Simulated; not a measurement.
## ScAl: a vibration from a frozen displacement

The calculation used an electronic-structure code, DFT r2SCAN, scalar-relativistic, plane waves, PAW. The runs took a 500 eV cutoff, a Γ-centred 14×14×14 mesh and Gaussian smearing (0.15 eV). No spin polarisation. Energies are free energies at this smearing, counted from the undisturbed cell; pressure is positive in compression.

The undisturbed cell (as given, not relaxed at this level; it stands at 0.0 GPa, and it needn't be the usual structure):

```xyz
2
Lattice="3.3703 0.0000 0.0000 0.0000 3.3703 0.0000 0.0000 0.0000 3.3703" Properties=species:S:1:pos:R:3 pbc="T T T"
Sc    1.6852    1.6852    1.6852
Al    0.0000    0.0000    0.0000
```

Every Sc atom is moved by x along the Cartesian unit vector (-0.577, -0.577, -0.577); the cell and all other atoms stay fixed. The cell's volume is 38.28 Å³; the moved atoms weigh 44.956 u together and the others 26.982 u. Some rows repeat others by symmetry and weren't run.

```csv
x (Å),ΔE (meV/cell),total force on the moved atoms along the move (eV/Å),pressure (GPa)
-0.2000,109.32,1.1163,1.0961
-0.1750,83.29,0.9672,0.8322
-0.1500,60.93,0.8220,0.6041
-0.1250,42.16,0.6802,0.4116
-0.1000,26.90,0.5407,0.2545
-0.0750,15.10,0.4037,0.1325
-0.0500,6.70,0.2683,0.0455
-0.0250,1.67,0.1339,-0.0067
0.0000,0.00,0.0000,-0.0241
0.0250,1.67,-0.1339,-0.0067
0.0500,6.70,-0.2683,0.0455
0.0750,15.10,-0.4037,0.1325
0.1000,26.90,-0.5407,0.2545
0.1250,42.16,-0.6802,0.4116
0.1500,60.93,-0.8220,0.6041
0.1750,83.29,-0.9672,0.8322
0.2000,109.32,-1.1163,1.0961
```

**Question.** What frequency belongs to this motion?

**Answer.** The force constant is k = −dF/dx = 5.356 eV/Å², from the parabola through x = -0.0250, 0 and 0.0250. In every cell the moved atoms swing against the rest, so the mass is μ = m₁m₂/(m₁ + m₂) = 16.862 u, and ν̃ = 521.5 cm⁻¹ × √(|k|/μ) = 294 cm⁻¹. To first order in x, and within 1 %, the force on every atom lies along the move and, within each of the two groups, in proportion to the atom's mass, so this is itself a mode at the zone centre of this cell.

**Question.** How far does the harmonic law reach?

**Answer.** At x = -0.200 Å, kx²/2 = 107.11 meV against the computed 109.32 meV (+2.1 %): the well is still close to harmonic there.

**Question.** The pressure changes with x². What does that say about the frequency under compression?

**Answer.** With E = k(V)x²/2, k ∝ V^(−2γ) and x scaling with the cell as V^(1/3), P − P0 = −∂E/∂V = (2γ − 2/3) ΔE/V. At x = 0.0500 Å, V(P − P0) = 38.28 × 0.06955 / 160.2 eV = 16.62 meV and ΔE = 6.70 meV, so γ = 1/3 + V(P − P0)/(2ΔE) = 1.57. This is the Grüneisen parameter of the motion under uniform scaling of the cell: shrinking the cell evenly by 1 % in volume raises the frequency by about 1.57 %.

In a metal these slopes depend on the k mesh and the smearing.

Time and hardware: 9 of the runs behind this (r2SCAN single point; inputs of 2 atoms) took 25 to 68 s of wall time each (median 49 s), on one thread of Intel Xeon at 2.5 GHz (Skylake/Cascade Lake). Launch command: `dft run input.yaml --threads 1 --pin off --max-ram 2560MiB --backend cpu --events-out ev --progress --plain --runs-dir out`. The hosts were shared, and the program was a development build.
